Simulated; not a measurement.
Input and command of a plane-wave DFT calculation:

```yaml
crystal:
  lattice:
    - [4.4440017392, -1.6518649596, 0.0]
    - [4.4440017392, 1.6518649596, 0.0]
    - [-3.6822424675, 0.0, 6.6228937678]
  atoms:
    - { symbol: Nb, position: [0.8522709518, 0.802098193, 0.7952411805] }
    - { symbol: Nb, position: [0.1175853697, 0.2197153698, 0.2029472435] }
    - { symbol: P, position: [0.6473938308, 0.6140762785, 0.8923719871] }
    - { symbol: P, position: [0.369164547, 0.4156514408, 0.1049494636] }
    - { symbol: P, position: [0.1563493128, 0.0962365896, 0.4994781923] }
    - { symbol: P, position: [0.8823316386, 0.8613751509, 0.4529990427] }
basis:
  ecutwfc: 420
kpoints:
  mp_grid: { grid: [6, 6, 4] }
hamiltonian:
  xc: pbesol
scf:
  occupations: { method: gaussian, width: 0.1 }
output:
  forces: true
  stress: true
  eigenvalues: true
relax:
  adjacent_minimum: "off"
  f_tol: 0.005
  max_steps: 100
  cell: { stress_tol: 0.05 }
```

```bash
dft run input.yaml --threads 1 --pin off --max-ram 2560MiB --backend cpu --events-out ev --progress --plain --runs-dir out
```

Processor: Intel(R) Xeon(R) Processor @ 2.70GHz, 1 thread, on a host shared with other jobs.

**Question.** How long does it run, and how much memory does it take?

**Answer.** About 2.4 min on 1 thread of Intel(R) Xeon(R) Processor @ 2.70GHz, on a shared host, peak memory 0.49 GiB. It solves 29 bands at 76 k points (the mesh reduced by symmetry) with about 1839 plane waves (on the last cell), in 47 SCF iterations over 7 ionic steps.
